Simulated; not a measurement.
# MgSc across functionals

```xyz
2
Lattice="3.5965 0.0000 0.0000 0.0000 3.5965 0.0000 0.0000 0.0000 3.5965" Properties=species:S:1:pos:R:3 pbc="T T T"
Mg    0.0000    0.0000    0.0000
Sc    1.7982    1.7982    1.7982
```

Atoms are numbered in the order listed.

Conventional cell: a = 3.596 Å, b = 3.596 Å, c = 3.596 Å, α = 90.00°, β = 90.00°, γ = 90.00°. Around Mg (atom 1) lie 8 Sc at 3.11 Å. Sc (atom 2) is surrounded by 8 Mg at 3.11 Å.

The cell is the one relaxed in the Materials Project (mp-1174), not relaxed further here; entries there can be hypothetical.

Spin polarisation is left out, and whether a magnetic state lies lower isn't shown here.

One fixed cell is solved with several functionals by all-electron LAPW, scalar-relativistically. A positive pressure means that the functional wants a larger cell.

Numerical set-up: a Γ-centred 11×11×11 k mesh, Fermi–Dirac smearing of 0.03 eV, basis error target 1 meV/atom, no spin polarisation.

```
setting  P (GPa)  lowest level at Γ above −25 eV, from the valence-band top or, without a gap, the Fermi level (eV)
 r²SCAN     0.06                                                                                                  ?
    LDA        ?                                                                                              -5.93
 PBEsol    -1.39                                                                                              -5.95
    PBE     0.06                                                                                              -5.96
```

Give the missing entry: row "r²SCAN", column "lowest level at Γ above −25 eV, from the valence-band top or, without a gap, the Fermi level (eV)".

-6.36.

Give the missing entry: row "LDA", column "P (GPa)".

-3.46.

Time and hardware: 4 timed runs behind this (inputs of 2 atoms) took 5.5 to 13 s of wall time each, on one thread (processor not recorded). Launch command: `dft run input.yaml --threads 1 --pin off --max-ram 2048MiB --backend cpu --events-out ev --progress --plain --runs-dir out`. The program was a development build.
